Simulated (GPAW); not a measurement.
# HfS2 (P-3m1) in GPAW: notebook, part 4 of 4

GPAW 26.7.0.

## 5. Band structure, PBE+U

The input, run.py:

```python
from ase.dft.bandgap import bandgap
from ase.io import read, write
from ase.units import GPa
from gpaw import GPAW, PW

atoms = read('POSCAR')

calc = GPAW(mode=PW(600),
            xc='PBE',
            kpts={'size': (6, 6, 3), 'gamma': True},
            occupations={'name': 'fermi-dirac', 'width': 0.05},
            setups={'Hf': ':d,6.0'},
            nbands=24,
            convergence={'density': 1e-05, 'energy': 1e-05},
            maxiter=150,
            txt='gpaw.txt')
atoms.calc = calc
energy = atoms.get_potential_energy()
forces = atoms.get_forces()
stress = atoms.get_stress()
calc.write('gs.gpw')
write('result.traj', atoms)
print(f'Energy: {energy:.6f} eV')
print('Forces (eV/A):')
print(forces.round(4))
print('Stress (GPa):', (stress / GPa).round(3))
print('Fermi level:', round(calc.get_fermi_level(), 4), 'eV')
print(f'Gap: {bandgap(calc)[0]:.4f} eV, direct: {bandgap(calc, direct=True)[0]:.4f} eV')

path = atoms.cell.bandpath('GMKGALHA,LM,KH', npoints=100, eps=1e-4)
bs_calc = calc.fixed_density(kpts=path, symmetry='off', nbands=38,
                             convergence={'bands': 'CBM+6.0', 'eigenstates': 1e-6}, txt='bands.txt')
bs = bs_calc.band_structure()
bs.write('bs.json')
print(f'Gap on the path: {bandgap(bs_calc)[0]:.4f} eV')
```

The input, POSCAR:

```
HfS2
1.0
    3.6396641800      0.0000000000      0.0000000000
   -1.8198320900      3.1520416411      0.0000000000
    0.0000000000      0.0000000000      6.0555624700
Hf S
1 2
Direct
    0.0000000000      0.0000000000      0.0000000000
    0.3333333333      0.6666666667      0.2360479500
    0.6666666667      0.3333333333      0.7639520500
```

Potentials or basis: GPAW PAW data sets (gpaw-data 1.2.1), pw.

Command:

```sh
> OMP_NUM_THREADS=1 python run.py
```

gpaw.txt:

```text
__  _  _
 | _ |_)|_||  |
 |__||  | ||/\| - 26.7.0

Input parameters:
  mode=PW(ecut=600.0),
  convergence={'density': 1e-05, 'energy': 1e-05},
  kpts=MonkhorstPack(size=(6, 6, 3), gamma=True),
  maxiter=150,
  nbands=24,
  occupations=Occupations(name='fermi-dirac', width=0.05),
  setups={'Hf': ':d,6.0'},
  xc=XC(name='PBE')

Diagonalizing LCAO Hamiltonian
Converting LCAO to pw mode

            S

        S

       Hf

Atoms  # Å, Bohr magnetons
|   | symbol |         x |        y |        z |    initial magnetic moments |
|---|--------|-----------|----------|----------|-----------------------------|
| 0 |     Hf |  0.000000 | 0.000000 | 0.000000 | ( 0.0000,  0.0000,  0.0000) |
| 1 |      S | -0.000000 | 2.101361 | 1.429403 | ( 0.0000,  0.0000,  0.0000) |
| 2 |      S |  1.819832 | 1.050681 | 4.626159 | ( 0.0000,  0.0000,  0.0000) |

Unit cell  # Å
| periodic |         x |        y |        z |  lengths |     angles |
|----------|-----------|----------|----------|----------|------------|
|      yes |  3.639664 | 0.000000 | 0.000000 | 3.639664 |  90.000000 |
|      yes | -1.819832 | 3.152042 | 0.000000 | 3.639664 |  90.000000 |
|      yes |  0.000000 | 0.000000 | 6.055562 | 6.055562 | 120.000000 |

Number of symmetries: 12
Symmetry operations  # r_c * U_cc + t_c -> r_c
|    | kind |            matrix            |
|----|------|------------------------------|
|  0 |  σ   |  1, 1, 0,  0,-1, 0,  0, 0, 1 |
|  1 |  S6  |  1, 1, 0, -1, 0, 0,  0, 0,-1 |
|  2 |  E   |  1, 0, 0,  0, 1, 0,  0, 0, 1 |
|  3 |  C2  |  1, 0, 0, -1,-1, 0,  0, 0,-1 |
|  4 |  C2  |  0, 1, 0,  1, 0, 0,  0, 0,-1 |
|  5 |  C3  |  0, 1, 0, -1,-1, 0,  0, 0, 1 |
|  6 |  S6  |  0,-1, 0,  1, 1, 0,  0, 0,-1 |
|  7 |  σ   |  0,-1, 0, -1, 0, 0,  0, 0, 1 |
|  8 |  σ   | -1, 0, 0,  1, 1, 0,  0, 0, 1 |
|  9 |  i   | -1, 0, 0,  0,-1, 0,  0, 0,-1 |
| 10 |  C3  | -1,-1, 0,  1, 0, 0,  0, 0, 1 |
| 11 |  C2  | -1,-1, 0,  0, 1, 0,  0, 0,-1 |

BZ-sampling:
  Number of BZ points: 108
  Number of IBZ points: 17

  Monkhorst-Pack size: [6, 6, 3]
  Monkhorst-Pack shift: [0.08333333333333333, 0.08333333333333333, 0.0]

K-points  # in reciprocal-cell coordinates
|     |                                coordinates |     weight |
|-----|--------------------------------------------|------------|
|   0 | (  0.00000000,   0.00000000,   0.00000000) | 0.00925926 |
|   1 | (  0.00000000,   0.00000000,   0.33333333) | 0.01851852 |
|   2 | (  0.16666667,   0.00000000,  -0.33333333) | 0.05555556 |
|   3 | (  0.16666667,   0.00000000,   0.00000000) | 0.05555556 |
|   4 | (  0.16666667,   0.00000000,   0.33333333) | 0.05555556 |
|   5 | (  0.33333333,  -0.16666667,   0.00000000) | 0.05555556 |
|   6 | (  0.33333333,  -0.16666667,   0.33333333) | 0.11111111 |
|   7 | (  0.33333333,   0.00000000,  -0.33333333) | 0.05555556 |
|   8 | (  0.33333333,   0.00000000,   0.00000000) | 0.05555556 |
|   9 | (  0.33333333,   0.00000000,   0.33333333) | 0.05555556 |
| ... |                                            |            |
|  16 | (  0.50000000,   0.50000000,   0.33333333) | 0.05555556 |

Plane wave coefficients: 2331
Cutoff: 600.0 eV

Spin-components: 1 (collinear spins)
Bands:           24
Projectors:      16
Spin-degeneracy: 2
Datatype:        complex128

Parallelization:
  kpt:    1
  domain: 1
  band:   1

Density:
  Valence electrons: 24.0
  Components: 1
  Grid points: [21 21 35]
  Charge: 0.0  # |e|

Potential:
  Grid points: [21 21 35]

species:
  Hf:
    name:    Hafnium
    Z:       72.0
    valence: 12
    core:    60
    charge:  0.0  # [|e|]
    Hubbard: {U: 6.0,  # eV
              l: 2,
              scale: True}
    compensation charges:
      type: gauss
      rc: 0.41  # [Å]
      lmax: 2
    cutoffs:
      filter: 2.36  # [Å]
      core: 4.02  # [Å]
    projectors
    | kind |    occ | energy [eV] | rcut [Å] |
    |------|--------|-------------|----------|
    |   5s |  2.000 |     -66.831 |    1.397 |
    |   6s |  2.000 |      -5.097 |    1.397 |
    |   5p |  6.000 |     -35.599 |    1.307 |
    |   6p |  0.000 |      -1.401 |    1.307 |
    |   5d |  2.000 |      -2.699 |    1.334 |
    |    d |        |      24.513 |    1.334 |

    Using partial waves for Hf as LCAO basis

  S:
    name:    Sulfur
    Z:       16.0
    valence: 6
    core:    10
    charge:  0.0  # [|e|]
    compensation charges:
      type: gauss
      rc: 0.24  # [Å]
      lmax: 2
    cutoffs:
      filter: 1.77  # [Å]
      core: 1.66  # [Å]
    projectors
    | kind |    occ | energy [eV] | rcut [Å] |
    |------|--------|-------------|----------|
    |   3s |  2.000 |     -17.254 |    0.974 |
    |   3p |  4.000 |      -7.008 |    0.979 |
    |    s |        |       9.957 |    0.974 |
    |    p |        |      20.203 |    0.979 |
    |    d |        |       0.000 |    0.900 |

    Using partial waves for S as LCAO basis

Reference energy: -431601.355070  # eV

eigensolver:
  PPCG
  Converge bands: occupied
  niter=2

density mixing:
  MSR1-Mixer
  Pratt-step length: 0.05
  Maximum mixing coefficient: 0.75
  Old densities: 10
  SVD Regularization: 0.005
  Good broyden scale: 1.0
  Trust region scale: 1.0
  Backstep threshold: 4.0
  History deletion threshold: 6.0
  Fourier metric: weight=20.0, sigma=0.015

occupation numbers:
  Fermi-Dirac:
    width: 0.0500  # eV

poisson solver:
  ecut: 4800.0  # eV

xc functional:
  name: PBE with 2 nearest neighbor stencil

convergence criteria:
- Maximum integral of absolute [dens]ity change: 1e-05 electrons / valence electron
- Maximum [total energy] change in last 3 cyles: 1e-05 eV / valence electron
- Maximum integral of absolute [eigenst]ate change: 4e-08 eV^2 / valence electron
maximum number of iterations: 150

SCF iterations
|iter     | |      energy | eigst |  dens |
|---------|-|-------------|-------|-------|
|iter:   1| |  -17.777764 | -0.04 |       |
|iter:   2| |  -17.422670 | -1.81 | -0.92 |
|iter:   3| |  -16.257911 | -1.02 | -0.97 |
|iter:   4| |  -16.305398 | -2.37 | -1.53 |
|iter:   5| |  -16.317053 | -3.03 | -1.76 |
|iter:   6| |  -16.333598 | -3.45 | -2.04 |
|iter:   7| |  -16.335116 | -4.20 | -2.84 |
|iter:   8| |  -16.335287 | -5.38 | -3.40 |
|iter:   9| |  -16.335314c| -5.85 | -3.85 |
|iter:  10| |  -16.335314c| -7.38 | -4.70 |
|iter:  11| |  -16.335314c| -7.87c| -5.17c|

Converged in 11 steps
Energy contributions relative to reference atoms: (reference = -431601.355070)

Energy contributions:
  Kinetic:          23.744884
  Coulomb:         -25.928552
  Zero:             -0.119780
  External:          0.000000
  Xc:              -14.031866
  Entropy:          -0.000000
  Spinorbit:         0.000000
  ----------------------------
  Free energy:     -16.335314
  Extrapolated:    -16.335314

dipole moment: (-6.645057, -11.509576, -22.111687)  # |e|*Ang

Fermi level: 6.121
Eigenvalues  # (at kpt = [0.000, 0.000, 0.000])
| band index |      eig [eV] | occ [0-2] |
|------------|---------------|-----------|
|          0 |       -58.345 |     2.000 |
|        ... |               |           |
|          4 |        -8.038 |     2.000 |
|          5 |        -6.299 |     2.000 |
|          6 |         0.633 |     2.000 |
|          7 |         2.505 |     2.000 |
|          8 |         2.505 |     2.000 |
|          9 |         4.978 |     2.000 |
[... 8 lines left out ...]
|         18 |        11.051 |     0.000 |
|         19 |        14.408 |     0.000 |
|        ... |               |           |
|         23 |        19.179 |     0.000 |

Gap: 2.312 eV
Transition (v -> c):
  (s=0, k=3, n=11, [0.17, 0.00, 0.00]) -> (s=0, k=16, n=12, [0.50, 0.50, 0.33])
Direct/indirect transitions are different
Direct gap: 3.094 eV
Transition at: (s=0, k=7, n=11, [0.33, 0.00, -0.33])

Forces  # eV/Ang
|        x |        y |        z |
|----------|----------|----------|
|  0.00000 | -0.00000 |  0.00000 |  # Hf   0
|  0.00000 |  0.00000 |  1.00789 |  # S    1
| -0.00000 |  0.00000 | -1.00789 |  # S    2

Stress tensor  # eV/Ang^3
|         x |         y |         z |
|-----------|-----------|-----------|
| -0.064997 |  0.000000 |  0.000000 |
|  0.000000 | -0.064997 | -0.000000 |
|  0.000000 | -0.000000 | -0.049802 |

# Writing to gs.gpw (mode='')
```

What came out:

```
Free energy             : -16.3353 eV
Pressure                : 9.6 GPa
Largest force           : 1.008 eV/Å
Band gap on the k mesh  : 2.31 eV, indirect (least direct gap 3.09 eV)
Band gap along the path : 2.26 eV, indirect (least direct gap 3.17 eV)
```

Forces on the atoms (eV/Å):
```
Hf   0.000  0.000  0.000
S    0.000  0.000  1.008
S    0.000  0.000 -1.008
```

Stress tensor (GPa, compression positive):
```
10.41  0.00  0.00
 0.00 10.41  0.00
 0.00  0.00  7.98
```

Levels at the corners of the path, in eV from the valence-band top:
```csv
point,band 8,band 9,band 10,band 11,band 12,band 13,band 14,band 15,band 16,band 17
Γ,-2.57,-2.57,-0.09,-0.09,-0.07,3.59,3.59,4.11,5.41,5.63
M,-3.02,-2.25,-2.12,-1.79,-1.36,2.29,5.30,5.88,6.40,7.33
K,-3.39,-3.39,-1.93,-1.93,-1.75,3.95,5.05,5.05,6.28,6.28
Γ,-2.57,-2.57,-0.09,-0.09,-0.07,3.59,3.59,4.11,5.41,5.63
A,-2.54,-2.54,-1.60,-0.18,-0.18,3.55,3.55,4.13,5.90,6.30
L,-3.46,-2.37,-2.05,-1.20,-0.96,2.26,5.46,5.66,5.70,6.94
H,-3.56,-3.56,-2.13,-1.63,-1.63,4.40,4.80,4.80,6.54,6.54
A,-2.54,-2.54,-1.60,-0.18,-0.18,3.55,3.55,4.13,5.90,6.30
L,-3.46,-2.37,-2.05,-1.20,-0.96,2.26,5.46,5.66,5.70,6.94
M,-3.02,-2.25,-2.12,-1.79,-1.36,2.29,5.30,5.88,6.40,7.33
K,-3.39,-3.39,-1.93,-1.93,-1.75,3.95,5.05,5.05,6.28,6.28
H,-3.56,-3.56,-2.13,-1.63,-1.63,4.40,4.80,4.80,6.54,6.54
```

Caveat: spin-orbit coupling is left out, which moves the levels of the heavy elements; this functional lacks dispersion, which binds the layers, so the pressure and a relaxed spacing across them are unreliable; forces of over 1 eV/Å show positions far from the minimum, so gaps and moduli don't describe the material at rest.

## 6. Overview

```tsv
task	level	spin	U	band path	band points	spin axis theta (degrees)	spin axis phi (degrees)	gap on the mesh (eV)	pressure (GPa)	largest force (eV/Å)
band structure	r2SCAN	SOC, no magnetisation	-	GMKGALHA,LM,KH	100	54.7	45	1.52	0.9	0.09
equation of state	optPBE-vdW	off	-	-	-	-	-	-	-	-
band structure	SCAN	SOC, no magnetisation	-	GMKGALHA,LM,KH	60	90	45	1.49	-0.5	0.06
band structure	PBE+U	off	Hf d U = 6 eV	GMKGALHA,LM,KH	100	-	-	2.31	9.6	1.01
```

Alike in all rows: potentials or basis GPAW PAW data sets (gpaw-data 1.2.1), pw; cell as given; k mesh 6 × 6 × 3; cutoff (eV) 600; smearing fermi-dirac 0.05 eV.

The pressure there spans -0.5 GPa (SCAN) to 9.6 GPa (PBE+U); a positive pressure means that this level wants a larger cell, a negative one a smaller.

Caveats: the PAW data sets were made with another functional, which shifts forces and pressure a little (some runs); spin-orbit coupling was added after a scalar SCF, so levels and gaps hold it while energy, forces, pressure and moments don't (some runs); this program's spin-orbit splittings come out too wide for heavy elements (some runs); spin-orbit coupling is left out, which moves the levels of the heavy elements (some runs); this functional lacks dispersion, which binds the layers, so the pressure and a relaxed spacing across them are unreliable (some runs); forces of over 1 eV/Å show positions far from the minimum, so gaps and moduli don't describe the material at rest (some runs).

Total energies depend on the potentials used, so only differences within one code and one set of settings carry meaning.

## 7. How close it comes

Step 2. Measured gap of HfS2: 1.96 eV (indirect; quoted in “Stress-Tuned Optical Transitions in Layered 1T-MX2 (M=Hf, Zr, Sn; X=S, Se) Crystals”, 2022, pmc:9565717). This calculation gives 1.47 eV (-0.49 eV). The value is that of r2SCAN, without temperature or zero-point motion. The cell is a database's relaxed one, not the measured one, which moves gaps too.

Step 4. Against the measured gap of HfS2, 1.96 eV (indirect; quoted in “Stress-Tuned Optical Transitions in Layered 1T-MX2 (M=Hf, Zr, Sn; X=S, Se) Crystals”, 2022, pmc:9565717), the calculated 1.44 eV is off by -0.52 eV. The value is that of SCAN, without temperature or zero-point motion. The cell is a database's relaxed one, not the measured one, which moves gaps too.

Step 5. A measured gap of HfS2 is 1.96 eV (indirect; quoted in “Stress-Tuned Optical Transitions in Layered 1T-MX2 (M= Hf, Zr, Sn; X= S, Se) Crystals”, 2022, arxiv:2210.12074); the calculated 2.26 eV misses it by +0.30 eV. Spin-orbit coupling on Hf is left out. The value is that of PBE+U, without temperature or zero-point motion. The cell is a database's relaxed one, not the measured one, which moves gaps too.
